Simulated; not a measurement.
**HfH3: distorted cells**

The calculation used an electronic-structure code, DFT PBEsol, scalar-relativistic, plane waves, PAW.

Cutoff 420 eV; k points 12×12×12 on the computed 4-atom cell (Γ-centred); Gaussian smearing, width 0.10 eV; no spin polarisation.

Reference cell:

```xyz
4
Lattice="3.0846 0.0000 0.0000 0.0000 3.0846 0.0000 0.0000 0.0000 3.0846" Properties=species:S:1:pos:R:3 pbc="T T T"
Hf    0.0000    0.0000    0.0000
H     0.0000    1.5423    1.5423
H     1.5423    0.0000    1.5423
H     1.5423    1.5423    0.0000
```

Each variant moves atoms of this cell by the vectors given, if any (Å), and then applies a symmetric strain (tensor components, Cartesian axes). The reference cell isn't relaxed at this level. Energies are per atom at zero smearing, counted from the lowest variant. Pressure is positive in compression.

1. no strain; moves: H3 (0.050, 0.073, 0.016)
2. strain (xx yy zz yz xz xy, %) -3.76 -3.81 -3.30 -0.51 -1.00 0.48; moves: Hf1 (-0.032, 0.099, 0.018); H2 (-0.092, -0.109, -0.001); H3 (0.060, -0.001, -0.025); H4 (0.065, 0.010, 0.009)
3. strain (xx yy zz yz xz xy, %) 1.54 1.54 1.54 4.00 4.00 4.00
4. strain (xx yy zz yz xz xy, %) 3.03 4.54 6.78 -0.92 0.00 0.00; moves: Hf1 (-0.020, 0.000, 0.000); H2 (0.163, 0.000, 0.000); H3 (-0.109, 0.000, 0.000); H4 (-0.034, 0.000, 0.000)

| result | ΔE (meV/atom) | P (GPa) | largest force (eV/Å) |
| --- | --- | --- | --- |
| A | 0.0 | -3.69 | 0.26 |
| B | 98.3 | -17.59 | 0.59 |
| C | 34.1 | -8.26 | 0.00 |
| D | 57.5 | 16.92 | 1.37 |

(1) Which variant gave which result?

Spin–orbit coupling is left out, which can shift energies with elements as heavy as these.

Results:

(1) A is 1, B is 4, C is 3, D is 2. The pressure falls as the cell grows: from the smallest volume to the largest the variants are 2, 1, 3, 4.

Timing: 4 timed runs behind this (PBEsol single point; inputs of 4 atoms) took 14 to 87 s of wall time each, on one thread (processor not recorded). Launch command: `dft run input.yaml --threads 1 --pin off --max-ram 1331MiB --backend cpu --events-out ev --progress --plain --runs-dir out`. The program was a development build.
